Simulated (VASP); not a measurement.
# Li₂S: forms and broadenings of the independent-particle spectrum

Li₂S, Fm-3m (no. 225), 3 atoms in the cell. PBE, independent-particle dielectric function; PAW potentials S, Li_sv (PBE set).

## Input

INCAR.step1:
```
PREC = Accurate
ENCUT = 580
ISMEAR = 0
SIGMA = 0.02
EDIFF = 1E-8
LASPH = True
KPAR = 4
LWAVE = False
LCHARG = False
LEPSILON = True
```

INCAR.step2, as INCAR.step1 but for:
```
- LWAVE = False
- LEPSILON = True
+ LWAVE = True
+ NBANDS = 46
```

INCAR.step3:
```
PREC = Accurate
ENCUT = 580
ISMEAR = 0
SIGMA = 0.02
EDIFF = 1E-7
LASPH = True
KPAR = 4
LWAVE = False
LCHARG = False
LOPTICS = True
NBANDS = 46
NEDOS = 2000
CSHIFT = 0.1
ALGO = None
NELM = 1
ISTART = 1
```

INCAR.step4, as INCAR.step3 but for:
```
+ LNABLA = True
```

INCAR.step5, as INCAR.step4 but for:
```
- LNABLA = True
+ LPEAD = True
+ IPEAD = 2
```

INCAR.step6, as INCAR.step5 but for:
```
- IPEAD = 2
+ IPEAD = 3
```

INCAR.step7 changes the same tag again: IPEAD = 4.

INCAR.step8, as INCAR.step7 but for:
```
- CSHIFT = 0.1
- LPEAD = True
- IPEAD = 4
+ CSHIFT = 0.3
```

INCAR.step9, as INCAR.step8 but for:
```
- CSHIFT = 0.3
+ CSHIFT = 0.05
```

INCAR.step10 changes the same tag again: CSHIFT = 0.01.

INCAR.step11, as INCAR.step10 but for:
```
- ISMEAR = 0
- CSHIFT = 0.01
+ ISMEAR = -5
+ CSHIFT = 0.1
```

INCAR.step12, as INCAR.step11 but for:
```
- ISMEAR = -5
- SIGMA = 0.02
+ ISMEAR = 0
+ SIGMA = 0.2
```

INCAR.step13, as INCAR.step12 but for:
```
- SIGMA = 0.2
+ SIGMA = 0.02
+ OMEGAMAX = 12
```

INCAR.step14, as INCAR.step13 but for:
```
- OMEGAMAX = 12
+ OMEGAMAX = 60
```

KPOINTS:
```
k-points
0
Gamma
  10 10 10
```

POSCAR:
```
Li2S
1.0
    0.0000000000      2.8445000000      2.8445000000
    2.8445000000      0.0000000000      2.8445000000
    2.8445000000      2.8445000000      0.0000000000
S Li
1 2
Direct
    0.0000000000      0.0000000000      0.0000000000
    0.7500000000      0.7500000000      0.7500000000
    0.2500000000      0.2500000000      0.2500000000
```

Commands (each step's output is kept before the next begins):
```
cat potpaw_PBE.64/S/POTCAR potpaw_PBE.64/Li_sv/POTCAR > POTCAR
cp INCAR.step1 INCAR
mpirun -np 4 vasp_std > vasp.out
rm WAVECAR CHG
cp INCAR.step2 INCAR
mpirun -np 4 vasp_std > vasp.out
cp INCAR.step3 INCAR
mpirun -np 4 vasp_std > vasp.out
cp INCAR.step4 INCAR
mpirun -np 4 vasp_std > vasp.out
cp INCAR.step5 INCAR
mpirun -np 4 vasp_std > vasp.out
cp INCAR.step6 INCAR
mpirun -np 4 vasp_std > vasp.out
cp INCAR.step7 INCAR
mpirun -np 4 vasp_std > vasp.out
cp INCAR.step8 INCAR
mpirun -np 4 vasp_std > vasp.out
cp INCAR.step9 INCAR
mpirun -np 4 vasp_std > vasp.out
cp INCAR.step10 INCAR
mpirun -np 4 vasp_std > vasp.out
cp INCAR.step11 INCAR
mpirun -np 4 vasp_std > vasp.out
cp INCAR.step12 INCAR
mpirun -np 4 vasp_std > vasp.out
cp INCAR.step13 INCAR
mpirun -np 4 vasp_std > vasp.out
cp INCAR.step14 INCAR
mpirun -np 4 vasp_std > vasp.out
```

## Result

- Direct gap on the mesh (eV): 4.30
- Gap on the mesh (eV): 3.39
- Bands: 46

One ground state, settings moved in the last step alone:

| Settings | ε at zero frequency | Mean energy of the absorption, weighted by Im ε (eV) | Time (s) |
|---|---|---|---|
| longitudinal form, CSHIFT 0.1 | 4.31 | 7.49 | 5 |
| transversal form (LNABLA) | 4.83 | 7.57 | 4 |
| finite differences (LPEAD), order 2 | 4.30 | 7.50 | 9 |
| finite differences (LPEAD), order 3 | 4.31 | 7.50 | 10 |
| finite differences (LPEAD), order 4 | 4.31 | 7.49 | 11 |
| CSHIFT 0.3 | 4.30 | 7.47 | 4 |
| tetrahedron method | 4.28 | 7.55 | 5 |
| SIGMA 0.2 | 4.31 | 7.49 | 5 |
| OMEGAMAX 12, which cuts the spectrum short | 4.11 | 7.48 | 5 |
| OMEGAMAX 60 | 4.30 | 7.49 | 5 |

The mean energy covers the spectrum up to 12 eV.

On the same mesh, density-functional perturbation theory with local fields gives ε = 3.89.

VASP 6.6.1 took 396 s on 4 cores (Intel Xeon Platinum 8488C (Sapphire Rapids)), a shared host.
